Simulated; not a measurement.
Crystal: CdCl2.

```
CELL_PARAMETERS angstrom
1.92500 1.11140 5.82000
-1.92500 1.11140 5.82000
0.00000 -2.22280 5.82000
ATOMIC_POSITIONS crystal
Cd 0.00000 0.00000 0.00000
Cl 0.75000 0.75000 0.75000
Cl 0.25000 0.25000 0.25000
```

Base run:

```yaml
Program: an electronic-structure code
Functional: PBEsol
Potentials_or_basis: all-electron LAPW, scalar-relativistic
Cutoff: 213 eV (chosen from the basis error)
Basis_error_allowed: 0.002 eV/atom
k_mesh: 8 × 8 × 8
Occupations: fermi-dirac, width 0.05 eV
Spin: no spin polarisation
```

Its results: band gap on the k mesh 3.27 eV, indirect (least direct gap 3.49 eV); pressure -1.3 GPa; largest force 0.317 eV/Å.

Question: The run is repeated on the same cell with these changes: functional from PBEsol to LDA. What comes out?

Answer: Band gap on the k mesh 3.08 eV, indirect (least direct gap 3.29 eV); pressure -3.6 GPa; largest force 0.460 eV/Å.

LDA binds more tightly than PBEsol, so the same cell stands under less pressure.

Caveats: the cell's inner coordinates are idealised or old, which leaves forces on the atoms.

A k mesh can miss the band edges.

Wall-clock times with 3 atoms in the input: LDA band structure, 17 s; PBEsol band structure, 17 s. They ran on 2 threads of Arm Neoverse V1. Each time covers all that its run computed. The hosts were shared, and the program was a development build.
